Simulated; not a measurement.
The system is YbSe.

```
Yb Se
1.0
     0.00000    2.93350    2.93350
     2.93350    0.00000    2.93350
     2.93350    2.93350    0.00000
Yb Se
1 1
Direct
  0.00000 0.00000 0.00000
  0.50000 0.50000 0.50000
```

Base run:

- Program: an electronic-structure code
- Functional: PBE
- Potentials or basis: built-in PAW
- Cutoff: 420 eV (not typed: the program's choice for these potentials)
- k mesh: 7 × 7 × 7
- Occupations: fermi-dirac, width 0.05 eV
- Spin: collinear spin, ferromagnetic start
- Starting moments: [1.2, 0.0] μB
- Fixed moment: 1.2 μB

Its results: pressure -2.0 GPa; site moments Yb +0.72; Se +0.08 μB.

Problem. The run is repeated on the same cell with these changes: fixed moment from 1.2 μB to 1.5 μB; moments at the start from [1.2, 0.0] to [1.5, 0.0]. What comes out?

Solution. Pressure -2.6 GPa; site moments Yb +0.86; Se +0.13 μB.

Caveats: the total moment is fixed, so each spin has its own Fermi level; the thresholds are loose for stress.

Of two timed runs behind this (PBE single point; inputs of 2 atoms), the shorter took 2.8 s of wall time and the longer 3.1 s, on 2 threads of Arm Neoverse V2. The hosts were shared with other jobs. The program was a development build.
